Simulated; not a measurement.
# CuCl2 (C2/m): one cell under locks on the spin (series 3), part 2 of 3

Task: run CuCl2 (C2/m) at one cell with the spin set up in several ways. Cell and atoms stay fixed.

DFT PBEsol+U (U_eff = 3 eV on Cu d), plane waves, PAW.

## (5) Antiferromagnetic start, free

input.yaml: that of step 4 with these lines changed.

```diff
@@ -6,6 +6,6 @@
   atoms:
-    - { symbol: Cu, position: [0.0, 0.0, 0.0], spin: 0.52 }
+    - { symbol: Cu, position: [0.0, 0.0, 0.0], spin: 1.0 }
     - { symbol: Cl, position: [0.7246, 0.0, 0.2294] }
     - { symbol: Cl, position: [0.2754, 0.0, 0.7706] }
-    - { symbol: Cu, position: [0.0, 0.5, 0.0], spin: 0.52 }
+    - { symbol: Cu, position: [0.0, 0.5, 0.0], spin: -1.0 }
     - { symbol: Cl, position: [0.7246, 0.5, 0.2294] }
@@ -42,5 +42,5 @@
           - [0.0, 0.97, 0.0, 0.0, 0.0]
-          - [0.0, 0.0, 0.97, 0.0, 0.0]
+          - [0.0, 0.0, 0.27464, 0.0, 0.42079]
           - [0.0, 0.0, 0.0, 0.97, 0.0]
-          - [0.0, 0.0, 0.0, 0.0, 0.97]
+          - [0.0, 0.0, 0.42079, 0.0, 0.71536]
       s3down:
@@ -49,5 +49,5 @@
           - [0.0, 0.97, 0.0, 0.0, 0.0]
-          - [0.0, 0.0, 0.27464, 0.0, 0.42079]
+          - [0.0, 0.0, 0.97, 0.0, 0.0]
           - [0.0, 0.0, 0.0, 0.97, 0.0]
-          - [0.0, 0.0, 0.42079, 0.0, 0.71536]
+          - [0.0, 0.0, 0.0, 0.0, 0.97]
     ns_hold: { iters: 8 }
@@ -63,4 +63,7 @@
   hubbard: { sites: [{ site: 0, l: d }, { site: 3, l: d }] }
+  write_density: true
+  write_potential: true
+  elf: true
+  volumetric_format: npy
 magnetization:
   spin_polarized: true
-  spin_locking: { lock_spins: true }
```

The typed matrices put 0.97 on the chosen orbitals and 0.02 on the others, and are held for 8 cycles.

Command:

```console
$ dft run input.yaml --threads 4 --pin off --max-ram 6144MiB --backend cpu --events-out ev --progress --plain --runs-dir out
```

Log:

```text
Warning: RAYON_NUM_THREADS=4 ignored (pool sized by the plan → 4); use --threads N
basis.fft_grid_basis auto: the FFT boxes are laid along the combinations [[1, -1, 0], [1, 0, 0], [0, 0, 1]] of the cell's own vectors, 3.300, 6.904 and 6.635 Å long. The dense box has 24×48×45 points. Along the cell's own vectors, as sized, it would have 48×54×45, 2.25 times as many. basis.fft_grid_basis: typed keeps the cell's own vectors: state it where this run's energies or levels are differenced outside the engine with another run's, or held beside a run that keeps those vectors. Those combinations have planes normal to reciprocal vector 3, as the cell's own vectors have. Each planar average written beside output.write_density, output.write_potential has a row for each plane of the box: 45. The volumetric files lie along those combinations, not along the cell's own vectors: a cube or XSF file states them, and fields.json those of NumPy files.
Cu: projections on atomic orbitals take those of the free atom [Ne] 3s2 3p6 3d10 4s1, of charge +0.00 (hamiltonian.pseudopotentials.projection_atoms); the dataset's partial waves leave at most 2.0e-6 of an orbital's norm unspanned inside its sphere
Cl: projections on atomic orbitals take those of the free atom [Ne] 3s2 3p5, of charge +0.00 (hamiltonian.pseudopotentials.projection_atoms); the dataset's partial waves leave at most 2.1e-7 of an orbital's norm unspanned inside its sphere
Engine: dft, x86_64-unknown-linux-gnu
Pseudopotentials: kind: paw
Pseudopotential: Cu, paw, valence charge 19, recommended cutoff 420 eV (normal), Cu.paw
Pseudopotential: Cl, paw, valence charge 7, recommended cutoff 420 eV (normal), Cl.paw
Functional definition: PBEsol
  exchange = pbesol_x
  correlation = pbesol_c
Crystal: 6 atoms, lattice volume = 131.540 Å³
Basis set: ecut = 420 eV, 2579 PW (Γ), FFT grids on a1−a2, a1, a3, exchange–correlation on 48×96×90 points (8 copies of the dense FFT grid, shifted against one another)
Bands: 41, of which v1, the nominal top of the filled ones, is band 33 counted from 1 (32 counted from 0)
Symmetry: 4 space group operations
Space group: P2/m (ITA 10), of the structure as read, at distance tolerance 5.1e-5 Å
Magnetic group: BNS 10.49 (UNI 56), of the structure as read, at distance tolerance 5.1e-5 Å
k-points: 60 of 196
Non-local potential: Cu, projectors of the file, l = 0: 3, l = 1: 2, l = 2: 3, l = 3: 1
Non-local potential: Cl, projectors of the file, l = 0: 2, l = 1: 2, l = 2: 2
PAW form: soft (Blöchl's): semilocal exchange-correlation on the pseudo side does not see the compensation charge
PAW frozen core: Cu, regenerated for the run's functional, and the local potential with it (the file was generated under x = pbe(κ = 0.804, μ = 0.2195149727645171), c = pbe(β = 0.06672455060314922))
PAW frozen core: Cl, regenerated for the run's functional, and the local potential with it (the file was generated under x = pbe(κ = 0.804, μ = 0.2195149727645171), c = pbe(β = 0.06672455060314922))
PAW one-centre angular grid: Cu, 590 points (default); XC on 64 Gauss nodes
PAW one-centre angular grid: Cl, 110 points (default); XC on 64 Gauss nodes
Initial density: superposition of atomic densities (chi_scale 0.1, normalization cell, long waves kept (reshape's long-wave potential 0.19 eV rms))
Starting moments: Σ|m| = 2 μB on 2 of 6 sites
Starting magnetic order: antiferromagnet; a translation exchanges its spin sublattices: spin-degenerate at every k-point
Initial wavefunctions: pseudopotential atomic-orbital guess
Functional: x = pbesol(κ = 0.804, μ = 0.12345679012345678), c = pbesol(β = 0.046)
SCF iter   1: F=—  HF=-17423.408399 eV  |F-HF|=—  |Δ(HF+E_count)|=         —  Δρ=5.55e-2 (↑5.55e-2 ↓5.55e-2)  dr2=1.03e1  dr2_m=2.05e0  M=0.000 μB ∫|m|=1.485 μB  β_m=0.30  ethr=3.10e-3  ⟨swp⟩=6.6  Hψ=9918  notcnv=0  defer=21
preconditioner: auto → Kerker (q_TF=auto, 2.432 Å⁻¹)  [metal: Δε(μ)=0.041 eV  Ē_g=12.106 eV  σ=0.050 eV  W_gap=0.44  n_scr=32 (ndim 8)  ℏωp=22.9 eV  f_vac=0.123  D(μ)=2.51/eV (n_scr^D=10)]
spin=Collinear: Kerker preconditioning applied to the charge; magnetization (m = ρ↑ − ρ↓) channel mixes plain (no charge-response kernel on spin).
SCF iter   2: F=—  HF=-17422.226359 eV  |F-HF|=—  |Δ(HF+E_count)|=    1.18e0  Δρ=2.33e-2 (↑2.33e-2 ↓2.33e-2)  dr2=1.95e0  dr2_m=2.82e-1  M=0.000 μB ∫|m|=2.050 μB  β_m=0.30  ethr=3.10e-3  ⟨swp⟩=3.0  Hψ=4743  notcnv=0  defer=162
preconditioner: auto → Resta (q_TF=auto, 2.432 Å⁻¹)  ε∞=4.8  [insulator: Δε(μ)=0.421 eV  Ē_g=11.683 eV  σ=0.050 eV  W_gap=1.00  n_scr=32 (ndim 8)  ℏωp=22.9 eV  f_vac=0.113  D(μ)=0.00/eV (n_scr^D=0)  ε∞_Penn≈4.8]
spin=Collinear: Resta preconditioning applied to the charge; magnetization (m = ρ↑ − ρ↓) channel mixes plain (no charge-response kernel on spin).
SCF iter   3: F=—  HF=-17422.021181 eV  |F-HF|=—  |Δ(HF+E_count)|=   2.05e-1  Δρ=1.51e-2 (↑1.51e-2 ↓1.51e-2)  dr2=8.93e-1  dr2_m=1.39e-1  M=0.000 μB ∫|m|=2.061 μB  β_m=0.30  ethr=2.96e-3  ⟨swp⟩=2.0  Hψ=4415  notcnv=0  defer=164
SCF iter   4: F=—  HF=-17422.030904 eV  |F-HF|=—  |Δ(HF+E_count)|=   9.72e-3  Δρ=9.40e-3 (↑9.40e-3 ↓9.40e-3)  dr2=1.52e-1  dr2_m=5.79e-2  M=0.000 μB ∫|m|=2.084 μB  β_m=1.00  ethr=1.35e-3  ⟨swp⟩=3.0  Hψ=4068  notcnv=0  defer=169
SCF iter   5: F=—  HF=-17422.066905 eV  |F-HF|=—  |Δ(HF+E_count)|=   3.60e-2  Δρ=3.28e-3 (↑3.28e-3 ↓3.28e-3)  dr2=4.62e-2  dr2_m=3.21e-4  M=0.000 μB ∫|m|=2.123 μB  β_m=1.00  ethr=2.31e-4  ⟨swp⟩=3.1  Hψ=4710  notcnv=0  defer=170
SCF iter   6: F=—  HF=-17422.079926 eV  |F-HF|=—  |Δ(HF+E_count)|=   1.30e-2  Δρ=1.11e-3 (↑1.11e-3 ↓1.11e-3)  dr2=3.09e-3  dr2_m=6.55e-4  M=0.000 μB ∫|m|=2.125 μB  β_m=0.30  ethr=7.00e-5  ⟨swp⟩=2.2  Hψ=3782  notcnv=0  defer=170
SCF iter   7: F=—  HF=-17422.094001 eV  |F-HF|=—  |Δ(HF+E_count)|=   1.41e-2  Δρ=1.44e-3 (↑1.44e-3 ↓1.44e-3)  dr2=3.94e-3  dr2_m=9.86e-4  M=0.000 μB ∫|m|=2.123 μB  β_m=0.30  ethr=4.68e-6  ⟨swp⟩=2.0  Hψ=3758  notcnv=0  defer=170
SCF iter   8: F=—  HF=-17422.099845 eV  |F-HF|=—  |Δ(HF+E_count)|=   5.84e-3  Δρ=7.23e-4 (↑7.23e-4 ↓7.23e-4)  dr2=1.01e-3  dr2_m=2.49e-4  M=0.000 μB ∫|m|=2.122 μB  β_m=0.30  ethr=4.68e-6  ⟨swp⟩=2.0  Hψ=2369  notcnv=0  defer=170
SCF iter   9: F=—  HF=-17422.102732 eV  |F-HF|=—  |Δ(HF+E_count)|=   2.89e-3  Δρ=2.33e-4 (↑2.33e-4 ↓2.33e-4)  dr2=2.53e-5  dr2_m=5.96e-5  M=0.000 μB ∫|m|=2.122 μB  β_m=0.30  ethr=1.53e-6  ⟨swp⟩=2.1  Hψ=3490  notcnv=0  defer=170
Mixer restart at iter 9: flushing history
spin-set hold released at iteration 9 (site moments contracting): the magnetisation degrees of freedom join the quasi-Newton model from the next iteration; the mixer history was flushed
[... 1 line left out ...]
SCF iter  11: F=—  HF=-17422.566121 eV  |F-HF|=—  |Δ(HF+E_count)|=   1.71e-1  Δρ=4.19e-3 (↑4.19e-3 ↓4.19e-3)  dr2=3.03e-2  dr2_m=1.46e-2  M=0.000 μB ∫|m|=2.114 μB  β_m=0.64  ethr=3.83e-8  ⟨swp⟩=3.6  Hψ=7675  notcnv=0  defer=170
SCF iter  12: F=—  HF=-17422.788061 eV  |F-HF|=—  |Δ(HF+E_count)|=   2.22e-1  Δρ=3.95e-3 (↑3.95e-3 ↓3.95e-3)  dr2=3.62e-2  dr2_m=9.54e-3  M=0.000 μB ∫|m|=2.108 μB  β_m=0.82  ethr=3.83e-8  ⟨swp⟩=4.6  Hψ=8968  notcnv=0  defer=170
SCF iter  13: F=—  HF=-17422.808865 eV  |F-HF|=—  |Δ(HF+E_count)|=   2.08e-2  Δρ=6.94e-3 (↑6.94e-3 ↓6.94e-3)  dr2=1.37e-1  dr2_m=8.95e-3  M=0.000 μB ∫|m|=2.119 μB  β_m=0.57  ethr=3.83e-8  ⟨swp⟩=4.5  Hψ=8945  notcnv=0  defer=167  recentre
SCF iter  14: F=—  HF=-17422.782262 eV  |F-HF|=—  |Δ(HF+E_count)|=   2.66e-2  Δρ=5.43e-4 (↑5.43e-4 ↓5.43e-4)  dr2=6.99e-4  dr2_m=2.39e-4  M=0.000 μB ∫|m|=2.112 μB  β_m=0.78  ethr=3.83e-8  ⟨swp⟩=4.0  Hψ=7820  notcnv=0  defer=167
SCF iter  15: F=—  HF=-17422.782287 eV  |F-HF|=—  |Δ(HF+E_count)|=   2.48e-5  Δρ=1.20e-4 (↑1.20e-4 ↓1.20e-4)  dr2=4.43e-5  dr2_m=1.08e-7  M=0.000 μB ∫|m|=2.113 μB  β_m=0.89  ethr=3.83e-8  ⟨swp⟩=2.4  Hψ=5079  notcnv=0  defer=167
SCF iter  16: F=—  HF=-17422.782291 eV  |F-HF|=—  |Δ(HF+E_count)|=   4.45e-6  Δρ=3.17e-5 (↑3.17e-5 ↓3.17e-5)  dr2=4.03e-6  dr2_m=5.44e-7  M=0.000 μB ∫|m|=2.113 μB  β_m=0.95  ethr=3.83e-8  ⟨swp⟩=2.0  Hψ=3530  notcnv=0  defer=167
SCF iter  17: F=—  HF=-17422.782293 eV  |F-HF|=—  |Δ(HF+E_count)|=   1.36e-6  Δρ=1.07e-5 (↑1.07e-5 ↓1.07e-5)  dr2=6.87e-7  dr2_m=4.01e-8  M=0.000 μB ∫|m|=2.113 μB  β_m=0.97  ethr=6.11e-9  ⟨swp⟩=2.4  Hψ=3202  notcnv=0  defer=167
iter 18 did not close the SCF: its close was put off for a magnetic moment that had not settled (scf_convergence_deferred on its scf_iter line)
SCF iter  18: F=-17422.782293 eV  HF=-17422.782293 eV  |F-HF|=1.64e-8  |Δ(HF+E_count)|=   5.59e-7  Δρ=3.72e-6 (↑3.72e-6 ↓3.72e-6)  dr2=4.68e-8  dr2_m=5.93e-9  M=0.000 μB ∫|m|=2.113 μB  β_m=0.99  ethr=1.52e-10  ⟨swp⟩=13.6  Hψ=18462  notcnv=0
SCF iter  19: F=-17422.782293 eV  HF=-17422.782293 eV  |F-HF|=3.49e-9  |Δ(HF+E_count)|=   3.09e-8  Δρ=6.19e-7 (↑6.19e-7 ↓6.19e-7)  dr2=1.81e-9  dr2_m=3.63e-11  M=0.000 μB ∫|m|=2.113 μB  ethr=7.09e-11  ⟨swp⟩=5.7  Hψ=14206  notcnv=0
SCF 1 converged in 19 iterations: F = -17422.782293 eV  dr2 = 1.81e-9
SCF converged after 19 iterations
Magnetization: 0.0000 μB (33.0000 up, 33.0000 down)
Absolute magnetization: 2.0914 μB (∫|ρ↑−ρ↓|, with the PAW one-centre terms)
Spin contamination: 0.9996 ħ² per cell (⟨S²⟩ above its minimum at these occupations)
Per-site moments (μB) at R_I (Å): [(0.4949048605634524, 0.9332032067401101), (-0.18972461664919407, 0.9332032067401101), (-0.1897246166491941, 0.9332032067401101), (-0.4949048605634524, 0.9332032067401101), (0.1897246166491941, 0.9332032067401103), (0.1897246166491941, 0.9332032067401101)]
Free energy (F): -17422.782293 eV
Harris-Foulkes:  -17422.782293 eV  (|F-HF|=3.49e-9)
Internal energy: -17422.782293 eV  (E = F + TS)
E sigma→0 (E₀):  -17422.782293 eV
Entropy (-TS):   -0.000000 eV (-0.000 meV/atom)
Fermi energy:    4.214577 eV
--- Per-component energies (eV) ---
  E_band       = -1251.679110
  E_kinetic    = 1237.183146
  E_local      = -14423.149115  (includes V_loc(G=0)·N_el)
  E_nonlocal   = 906.639706
  E_hartree    = 6329.012908
  E_xc         = -596.878039
  E_vxc        = -709.561050  (∫ρ·V_xc dr)
  E_hubbard    = 0.858062  (on-site DFT+U / exact-exchange correction)
  E_vhub       = -26.816672  (the Hubbard potential's part of the band-sum identity)
  E_paw        = -5823.446131  (= ΣΔE_a)
  E_vpaw       = -894.004857  (= ΣTr[D̂ρ^β])
  E_aug_tail   = 0.000886  (compensation charges beyond the density's cutoff)
  E_ewald      = -5053.729847
  E_core_change = 0.726133  (= ΣΔE_core)
  E_smearing   = -0.000000  (= −TS)
  E_closure    = 0.000000  (closes the sum)
  Σ components = -17422.782293   (vs F -17422.782293, Δ=0.00e0)
--- Specified on-site occupations, and those of the state reported ---
  electrons in the specified blocks: 17.5000 specified, 19.0219 found
  site 0 (l=d) ↓: largest change of an orbital's occupation 0.5296; electrons 3.9000 specified, 4.5327 found; spectral distance 0.5322
  site 3 (l=d) ↑: largest change of an orbital's occupation 0.5296; electrons 3.9000 specified, 4.5327 found; spectral distance 0.5322
  site 0 (l=d) ↑: largest change of an orbital's occupation 0.0277; electrons 4.8500 specified, 4.9782 found; spectral distance 0.0575
  site 3 (l=d) ↓: largest change of an orbital's occupation 0.0277; electrons 4.8500 specified, 4.9782 found; spectral distance 0.0575
--- Forces (eV/Å), atoms counted from 1 ---
  atom   1  Cu    -0.00000000     0.00000000     0.00000000
  atom   2  Cl     0.00490519     0.00000000     0.03973295
  atom   3  Cl    -0.00490519    -0.00000000    -0.03973295
  atom   4  Cu    -0.00000000     0.00000000    -0.00000000
  atom   5  Cl     0.00490519     0.00000000     0.03973295
  atom   6  Cl    -0.00490519    -0.00000000    -0.03973295
  max |Σ_I F_I| component: 0.00e0 eV/Å
--- Stress (GPa, compression-positive) ---
       -0.067323      -0.000000       0.111530
       -0.000000      -0.079089       0.000000
        0.111530       0.000000       0.620175
  P = ⅓ Tr σ = 0.1579 GPa (1.579 kbar)
--- Band table (eV; the first three rows and the last of 120) ---
  k-point 0 ↑: bands = ["-107.7974", "-107.1449", "-65.6636", "-65.6471", "-64.8452", "-64.8289", "-64.6369", "-64.3806", "-11.3050", "-10.7239", "-10.4252", "-10.1486", "-1.6196", "-1.4593", "-1.3902", "-0.0951", "-0.0842", "0.2531", "0.3643", "0.5580", "0.7587", "0.9049", "1.1039", "1.4120", "1.4729", "1.9279", "2.1532", "2.4851", "2.6877", "2.8037", "3.1755", "3.2870", "4.0443", "5.1207", "8.4623", "9.6259", "9.7244", "10.5266", "12.4931", "12.8239", "12.9047"]
  k-point 1 ↑: bands = ["-107.7974", "-107.1449", "-65.6636", "-65.6471", "-64.8452", "-64.8289", "-64.6368", "-64.3806", "-11.2541", "-10.7394", "-10.4472", "-10.1864", "-1.5157", "-1.4609", "-1.2230", "-0.0730", "0.0036", "0.2362", "0.3590", "0.5881", "0.7593", "0.9330", "1.1037", "1.4170", "1.4814", "1.9428", "1.9707", "2.3344", "2.4694", "2.6215", "3.0417", "3.2646", "4.0213", "5.0985", "9.0110", "9.8616", "9.9167", "11.0825", "12.3920", "12.5785", "13.1830"]
  k-point 2 ↑: bands = ["-107.7974", "-107.1449", "-65.6637", "-65.6471", "-64.8452", "-64.8289", "-64.6369", "-64.3806", "-11.1950", "-10.7494", "-10.4967", "-10.2100", "-1.4625", "-1.4098", "-1.0277", "-0.0377", "0.1173", "0.1851", "0.3540", "0.6454", "0.7599", "0.9587", "1.1035", "1.4817", "1.5668", "1.6322", "1.8619", "2.0134", "2.4556", "2.5523", "2.7825", "3.3200", "3.9941", "5.0785", "9.6645", "9.9900", "10.2749", "11.7364", "12.1609", "12.2458", "13.7560"]
  k-point 59 ↓: bands = ["-107.7973", "-107.1449", "-65.6636", "-65.6471", "-64.8452", "-64.8289", "-64.6369", "-64.3806", "-11.1743", "-10.8745", "-10.4277", "-10.1562", "-1.4797", "-1.4593", "-1.2404", "-0.1135", "0.0403", "0.3801", "0.4344", "0.6003", "0.7318", "0.8945", "1.0772", "1.1312", "1.7465", "2.0812", "2.1976", "2.2982", "2.3785", "2.4656", "2.7629", "3.0379", "4.0264", "5.1054", "9.5050", "10.0130", "11.0159", "11.1645", "11.9573", "12.2330", "13.1929"]
Occupation matrices written to <dir>
--- Löwdin populations: 6 sites ---
  site symbol       q [e]    m [muB]
     0     Cu     18.1049     0.4321
     1     Cl      7.3626    -0.2807
     2     Cl      7.3626    -0.2807
     3     Cu     18.1049    -0.4321
     4     Cl      7.3626     0.2807
     5     Cl      7.3626     0.2807
  spilling = 0.005152 (of n_electrons = 66.000000)
--- Occupation matrices: 2 shells (run DFT+U table (all-electron-ortho-atomic); ε = 3.84e-4) ---
  Cu0 d_3D: site group C2h (2/m)
  Cu0 d_3D up     Tr n = 4.9782  λ = 0.992 0.994 0.996 0.998 0.998  [xz 0.53 Ag(1.00) | yz 0.74 Bg(1.00) | z2 0.43 Ag(1.00) | 2× xy 0.37 Ag(0.50)]
  Cu0 d_3D dn     Tr n = 4.5327  λ = 0.550 0.991 0.996 0.998 0.998  [yz 0.73 Bg(1.00) | xz 0.52 Ag(1.00) | z2 0.42 Ag(1.00) | 2× xy 0.37 Ag(0.50)]
  specified occupation → Cu0 d_3D up: matrix, ‖Δ‖_F = 0.0575, Tr Δ = -0.1282, displaced = 0.0641, d_λ = 0.0575; orbital distance = 0.0000
  specified occupation → Cu0 d_3D dn: matrix, ‖Δ‖_F = 0.5322, Tr Δ = -0.6327, displaced = 0.3164, d_λ = 0.5322; orbital distance = 0.0021
  Cu3 d_3D: site group C2h (2/m)
  Cu3 d_3D up     Tr n = 4.5327  λ = 0.550 0.991 0.996 0.998 0.998  [yz 0.73 Bg(1.00) | xz 0.52 Ag(1.00) | z2 0.42 Ag(1.00) | 2× xy 0.37 Ag(0.50)]
  Cu3 d_3D dn     Tr n = 4.9782  λ = 0.992 0.994 0.996 0.998 0.998  [xz 0.53 Ag(1.00) | yz 0.74 Bg(1.00) | z2 0.43 Ag(1.00) | 2× xy 0.37 Ag(0.50)]
  specified occupation → Cu3 d_3D up: matrix, ‖Δ‖_F = 0.5322, Tr Δ = -0.6327, displaced = 0.3164, d_λ = 0.5322; orbital distance = 0.0021
  specified occupation → Cu3 d_3D dn: matrix, ‖Δ‖_F = 0.0575, Tr Δ = -0.1282, displaced = 0.0641, d_λ = 0.0575; orbital distance = 0.0000
  Tr n, λ and their labels are of the run-group-symmetrised matrices; stabiliser: 8 of 16 elements of G0×{1,Θ} (closed), max defect 4.5e-15 at τ = 8.1e-5
```

Wall time 15 s (4 threads of Intel Xeon Platinum 8259CL at 2.50GHz (Skylake/Cascade Lake), shared host); peak memory 0.92 GiB.

Result: a gap on the mesh of 0.34 eV, pressure 0.2 GPa, moments in spheres Cu 0.49, -0.49; Cl -0.19, 0.19 μB, largest force component 0.04 eV/Å, 4 symmetry operations imposed.

The shells' filling, with natural orbitals sorted by occupation:

| shell | channel | electrons | over 0.8 | 0.2 to 0.8 | under 0.2 |
| --- | --- | --- | --- | --- | --- |
| Cu 3d (atom 1) | up | 4.98 | 5 | 0 | 0 |
| Cu 3d (atom 1) | down | 4.53 | 4 | 1 | 0 |
| Cu 3d (atom 4) | up | 4.53 | 4 | 1 | 0 |
| Cu 3d (atom 4) | down | 4.98 | 5 | 0 | 0 |

Spin moments on the atoms, as numbers (put along z; the direction is arbitrary without spin–orbit coupling):

| atom | x (μB) | y (μB) | z (μB) |
| --- | --- | --- | --- |
| Cu1 | 0.00 | 0.00 | 0.49 |
| Cl2 | 0.00 | 0.00 | -0.19 |
| Cl3 | 0.00 | 0.00 | -0.19 |
| Cu4 | 0.00 | 0.00 | -0.49 |
| Cl5 | 0.00 | 0.00 | 0.19 |
| Cl6 | 0.00 | 0.00 | 0.19 |

Density in a lattice plane of the grid's cell (edges 6.90 and 6.64 Å, at 0.000 of the third edge), which holds Cu and Cl.

Ten even steps from '0' (0.01 e/Å³) to '9' (70.06 e/Å³):
```
310000000000000000000013
000000000000000000000000
000000000000000000000000
000000000000000000000000
000000000000000000000000
000000000000000000000000
000000000000000000000000
000000000000000000000000
000000000000000000000000
000000000000000000000000
000000000000000000000000
000000000000000000000000
000000000000000000000000
000000000000000000000000
000000000000000000000000
000000000000000000000000
000000000000000000000000
000000000000000000000000
331000000000000000000001
940000000000000000000004
```
Columns run along the first of these edges and rows up along the second, over one cell in 24 and 20 even steps from the bottom left corner. Atoms in the plane (fractional): Cu at (0.00, 0.00), Cl at (0.72, 0.23), Cl at (0.28, 0.77).

ELF in the same plane.

Ten even steps from ' ' (0.00) to '@' (0.93):
```
**--::..  ::++######++--..    ..        ..::--**
::::....--##%%@@%%%%##++::            ....::::--
....  --%%@@@@%%##%%%%##--            ..........
    --##@@@@**--**%%%%##--            ..........
  ::##@@@@%%====%%@@%%**..                      
  ==%%@@@@%%%%@@@@@@##--                        
..++%%@@@@@@@@@@@@##==                          
  ==##%%@@@@@@%%##--..                          
  ..++######**==..                              
    ..::--::                          ::--::..  
                                ..==**######++..
                            ..--##%%@@@@@@%%##==
..                          ==##@@@@@@@@@@@@%%++
                          --##@@@@@@%%%%@@@@%%==
                        ..**%%@@%%====%%@@@@##::
  ..........            --##%%%%**--**@@@@##--  
............            --##%%%%##%%@@@@%%--  ..
::--::::....            ::++##%%%%@@%%##--....::
****--::..        ..    ..--++######++::  ..::--
@@##--....    ::----::......::----::    ....--##
```
Columns run along the first of these edges and rows up along the second, over one cell in 24 and 20 even steps from the bottom left corner. Atoms in the plane (fractional): Cu at (0.00, 0.00), Cl at (0.72, 0.23), Cl at (0.28, 0.77).

Both are smooth fields of the valence electrons: close to the nuclei they are not physical.

Spin density (up less down) in a lattice plane of the grid's cell (edges 6.90 and 6.64 Å, at 0.000 of the third edge), which holds Cu and Cl.

Values in e/Å³, 12 rows by 12 columns:
```
 0.04  0.00  0.00 -0.01 -0.05 -0.04  0.00  0.00  0.00  0.00  0.00  0.10
 0.00  0.00  0.00 -0.02 -0.14 -0.06  0.00  0.00  0.00  0.00  0.00 -0.01
 0.00  0.00 -0.02 -0.02 -0.03 -0.01  0.00  0.00  0.00  0.00  0.00  0.00
 0.00 -0.01 -0.06 -0.02  0.00  0.00  0.00  0.00  0.00  0.00  0.00  0.00
 0.00 -0.01 -0.02  0.00  0.00  0.00  0.00  0.00  0.00  0.00  0.00  0.00
 0.00  0.00  0.00  0.00  0.00  0.00  0.00  0.00  0.00  0.00  0.00  0.00
 0.00  0.00  0.00  0.00  0.00  0.00  0.00  0.00  0.00  0.00 -0.02 -0.01
 0.00  0.00  0.00  0.00  0.00  0.00  0.00  0.00  0.00 -0.02 -0.06 -0.01
 0.00  0.00  0.00  0.00  0.00  0.00  0.00 -0.01 -0.03 -0.02 -0.02  0.00
 0.00 -0.01  0.00  0.00  0.00  0.00  0.00 -0.06 -0.14 -0.02  0.00  0.00
 0.04  0.10  0.00  0.00  0.00  0.00  0.00 -0.04 -0.05 -0.01  0.00  0.00
 2.31  0.02  0.00  0.00  0.00  0.00  0.00  0.00  0.00  0.00  0.00  0.02
```
Columns run along the first of these edges and rows up along the second, over one cell in 12 and 12 even steps from the bottom left corner. Atoms in the plane (fractional): Cu at (0.00, 0.00), Cl at (0.72, 0.23), Cl at (0.28, 0.77).

The highest ELF values outside the cores: 0.91 beside Cl, off the lines to its neighbours, 0.8 Å from Cl; 0.90 in the shell around Cl, 0.8 Å from Cl.

[end of part 2 of 3]
